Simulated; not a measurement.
Li$_{3}$Pb, DFT, PBEsol, PAW with the program's default frozen-core files, scalar-relativistic, run on 1 thread of Arm Neoverse V1 on a shared host.

The cell is COD entry 1523128, as deposited and not checked against the literature; nothing was relaxed. The listed cell was then made from it by scaling, straining or moving an atom.

Command: `dft run input.yaml --threads 1 --pin off --max-ram 4096MiB --backend cpu --events-out ev --progress --plain --runs-dir out`

```yaml
crystal:
  lattice:
    - [0.0, 3.27663, 3.3435]
    - [3.27663, 0.0, 3.3435]
    - [3.27663, 3.27663, 0.0]
  atoms:
    - { symbol: Li, position: [0.5, 0.5, 0.5] }
    - { symbol: Li, position: [0.25, 0.25, 0.25] }
    - { symbol: Li, position: [0.75, 0.75, 0.75] }
    - { symbol: Pb, position: [0.0, 0.0, 0.0] }
kpoints:
  mp_grid: { grid: [11, 11, 11] }
scf:
  occupations: { method: fermi_dirac, width: 0.05 }
hamiltonian:
  xc: pbesol
  pseudopotentials: { kind: paw }
output:
  forces: true
  stress: true
  eigenvalues: true
  efg: { contact_densities: true }
  write_density: true
  write_potential: true
  elf: true
  volumetric_format: npy
```

(1) How large is the problem that the program sets up?

(2) Estimate the wall time and the peak memory.

(3) And the same cell and mesh by crystal-made all-electron datasets, asked for forces, stress, eigenvalues, efg, on the same hardware?

Results:

(1) 126 irreducible k-points, 1419 plane waves at Γ, 16 bands.

(2) 14 s of wall time for 7 SCF iterations, with a peak of 0.47 GiB. Times on shared machines scatter by tens of per cent.

(3) 16 s, peak memory 0.56 GiB.
